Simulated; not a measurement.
Runs of the program on ZrO2. Symmetry: Pca2_1, No. 29, orthorhombic system. Conventional cell: a = 5.260 Å, b = 5.068 Å, c = 5.077 Å, α = 90.00°, β = 90.00°, γ = 90.00°. Zr (site symmetry 1) has 7 O at 2.05 to 2.26 Å as nearest neighbours. Around O (site symmetry 1) lie 4 Zr at 2.11 to 2.26 Å. Around O (site symmetry 1) lie 3 Zr at 2.05 to 2.15 Å. Measurements of this composition are mostly on another form, of space group No. 14.

```csv
level,gap on the mesh (eV),pressure (GPa),largest force (eV/Å)
PBE,(a),6.2,(c)
PBEsol,(b),-1.0,0.22
LDA,3.78,-6.3,0.21
r2SCAN,4.39,2.4,0.23
```

Alike in all rows: task band structure; potentials or basis all-electron LAPW, scalar-relativistic; no spin polarisation; cell as given; k mesh 5 × 5 × 5; cutoff (eV) 334; smearing fermi-dirac 0.05 eV; basis error allowed 0.002 eV/atom.

Q: Estimate the missing entries.

A: (a) 3.89; (b) 3.82; (c) 0.24.

A k mesh can miss the band edges, and the runs leave out spin-orbit coupling on Zr.

Not every run made on this cell is shown here.

Wall time of the runs with 12 atoms in the input: LDA band structure, 67 s; PBE band structure, 70 s; PBEsol band structure, 71 s; r2SCAN band structure, 74 s. They ran on 8 threads of Intel Xeon at 2.7 GHz. Each time covers all that its run computed. The hosts were shared, and the program was a development build.
